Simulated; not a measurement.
Cl-37 NMR of the central transition in KSbCl6

Cell: a Materials Project structure (computed, not necessarily an observed phase), taken as it stands.

Space group C2/c (No. 15); a = 12.0316, b = 6.3447, c = 11.9472 Å, β = 100.08°.

| site | Wyckoff | site symmetry | x | y | z |
| --- | --- | --- | --- | --- | --- |
| K | 4e | 2 | 0.5000 | 0.4177 | 0.7500 |
| Sb | 4c | -1 | 0.2500 | 0.7500 | 0.5000 |
| Cl5 | 8f | 1 | 0.4197 | 0.8871 | 0.6116 |
| Cl9 | 8f | 1 | 0.7031 | 0.0907 | 0.6667 |
| Cl13 | 8f | 1 | 0.1475 | 0.9404 | 0.0337 |

One atom of each set is listed; the run and its k-mesh use a cell of 16 atoms with edges of 6.80, 6.80, 11.95 Å.

All values are calculated (DFT, r2SCAN, plane waves and PAW, scalar-relativistic, 500 eV cutoff, Γ-centred 5×5×3 k-points, Fermi–Dirac smearing 0.02 eV), not measured.

Cl-37 has I = 3/2 and Q = -63.93 mb (Pyykkö 2018); at 28.2 T its Larmor frequency is ν₀ = 98.0 MHz. Only the quadrupole interaction is simulated: positions count from each site's isotropic chemical shift, and shift anisotropy, dipolar and J coupling are left out.

**Question.** Simulate the second-order pattern (static powder, Gaussian broadening 40 kHz) of site Cl13 (1 Sb at 2.39 Å).

**Answer.** The calculation gives C_Q = -37.8 MHz and η = 0.11, so ν_Q = 18.9 MHz and the centre of gravity lies at -3729 ppm (-366 kHz).

```csv
offset (kHz),height
-1488.4,0
-1427.9,0
-1367.3,15
-1306.8,54
-1246.3,60
-1185.8,68
-1125.2,83
-1064.7,100
-1004.2,73
-943.7,61
-883.1,55
-822.6,51
-762.1,47
-701.6,45
-641.0,43
-580.5,42
-520.0,41
-459.5,40
-399.0,39
-338.4,38
-277.9,38
-217.4,38
-156.9,38
-96.3,38
-35.8,38
24.7,31
85.2,30
145.8,31
206.3,32
266.8,34
327.3,37
387.9,40
448.4,44
508.9,51
569.4,67
630.0,98
690.5,67
751.0,16
811.5,0
872.1,0
```

At Cl13 V_zz points along its bond to Sb (within 2°).

With ν_Q/ν₀ up to 0.19, terms beyond second order are no longer negligible.

Without spin–orbit coupling (the program notes it for Sb) the gradients can shift by some per cent, and by up to a factor of two, as the program warns.

Cost: the run behind this (16 atoms in its input) took 2.8 min of wall time on one thread of Arm Neoverse V1. The command was `dft run input.yaml --threads 1 --pin off --max-ram 2560MiB --backend cpu --events-out ev --progress --plain --runs-dir out`. The host was shared with other jobs. The program was a development build.
